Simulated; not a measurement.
Geometry optimisation: input, command and trajectory.

```yaml
crystal:
  lattice:
    - [4.1408596965, 0.0, 0.0]
    - [0.0, 4.1408596965, 0.0]
    - [0.0, 0.0, 4.0109503727]
  atoms:
    - { symbol: Ba, position: [0.5, 0.5, 0.5] }
    - { symbol: Mo, position: [0.0, 0.0, 0.0] }
    - { symbol: O, position: [0.0, 0.5, 0.0] }
    - { symbol: O, position: [0.0, 0.0, 0.5] }
    - { symbol: O, position: [0.5, 0.0, 0.0] }
basis:
  ecutwfc: 420
kpoints:
  mp_grid: { grid: [10, 10, 10] }
hamiltonian:
  xc: pbe
scf:
  occupations: { method: gaussian, width: 0.1 }
output:
  forces: true
  stress: true
  eigenvalues: true
relax:
  adjacent_minimum: "off"
  f_tol: 0.008
  max_steps: 40
  cell: { stress_tol: 0.015, fix: [a, b, gamma] }
```

```bash
dft run input.yaml --threads 1 --pin off --max-ram 2560MiB --backend cpu --events-out ev --progress --plain --runs-dir out
```

The calculation used an electronic-structure code, DFT PBE, scalar-relativistic, plane waves, PAW.

Of 6 frames 5 are shown, positions in Å and forces in eV/Å; the SCF threshold varies from step to step. Steps run on the plane waves of an earlier cell, with a Pulay correction in the pressure. The basis is chosen afresh for the last frame, the zero of the energies, and at times for earlier ones too; energy and pressure step there, also at an unchanged geometry.

```xyz
5
Lattice="4.1409 0.0000 0.0000 0.0000 4.1409 0.0000 0.0000 0.0000 4.0110" Properties=species:S:1:pos:R:3:forces:R:3 pbc="T T T" step=1 free_energy_over_end_meV_per_atom=0.29 pressure_GPa=-4.30
Ba    2.0704    2.0704    2.0055    0.0000    0.0000    0.0000
Mo    0.0000    0.0000    0.0000    0.0000    0.0000    0.0000
O     0.0000    2.0704    0.0000    0.0000    0.0000    0.0000
O     0.0000    0.0000    2.0055    0.0000    0.0000    0.0000
O     2.0704    0.0000    0.0000    0.0000    0.0000    0.0000
5
Lattice="4.1409 0.0000 0.0000 0.0000 4.1409 0.0000 0.0000 0.0000 3.9977" Properties=species:S:1:pos:R:3:forces:R:3 pbc="T T T" step=2 free_energy_over_end_meV_per_atom=-0.11 pressure_GPa=-3.70
Ba    2.0704    2.0704    1.9989    0.0000    0.0000    0.0000
Mo    0.0000    0.0000    0.0000    0.0000    0.0000    0.0000
O     0.0000    2.0704    0.0000    0.0000    0.0000    0.0000
O     0.0000    0.0000    1.9989    0.0000    0.0000    0.0000
O     2.0704    0.0000    0.0000    0.0000    0.0000    0.0000
5
Lattice="4.1409 0.0000 0.0000 0.0000 4.1409 0.0000 0.0000 0.0000 3.9930" Properties=species:S:1:pos:R:3:forces:R:3 pbc="T T T" step=3 free_energy_over_end_meV_per_atom=-0.18 pressure_GPa=-3.49
Ba    2.0704    2.0704    1.9965    0.0000    0.0000    0.0000
Mo    0.0000    0.0000    0.0000    0.0000    0.0000    0.0000
O     0.0000    2.0704    0.0000    0.0000    0.0000    0.0000
O     0.0000    0.0000    1.9965    0.0000    0.0000    0.0000
O     2.0704    0.0000    0.0000    0.0000    0.0000    0.0000
5
Lattice="4.1409 0.0000 0.0000 0.0000 4.1409 0.0000 0.0000 0.0000 3.9930" Properties=species:S:1:pos:R:3:forces:R:3 pbc="T T T" step=4 free_energy_over_end_meV_per_atom=0.00 pressure_GPa=-3.51
Ba    2.0704    2.0704    1.9965    0.0000    0.0000    0.0000
Mo    0.0000    0.0000    0.0000    0.0000    0.0000    0.0000
O     0.0000    2.0704    0.0000    0.0000    0.0000    0.0000
O     0.0000    0.0000    1.9965    0.0000    0.0000    0.0000
O     2.0704    0.0000    0.0000    0.0000    0.0000    0.0000
5
Lattice="4.1409 0.0000 0.0000 0.0000 4.1409 0.0000 0.0000 0.0000 3.9926" Properties=species:S:1:pos:R:3:forces:R:3 pbc="T T T" step=6 free_energy_over_end_meV_per_atom=0.00 pressure_GPa=-3.50
Ba    2.0704    2.0704    1.9963    0.0000    0.0000    0.0000
Mo    0.0000    0.0000    0.0000    0.0000    0.0000    0.0000
O     0.0000    2.0704    0.0000    0.0000    0.0000    0.0000
O     0.0000    0.0000    1.9963    0.0000    0.0000    0.0000
O     2.0704    0.0000    0.0000    0.0000    0.0000    0.0000
```

It took 80 s on 1 thread of AMD EPYC 7R43 64-Core Processor (Zen 3), on a shared host, peak memory 0.54 GiB.

Spin polarisation was left out, and a magnetic state may lie lower.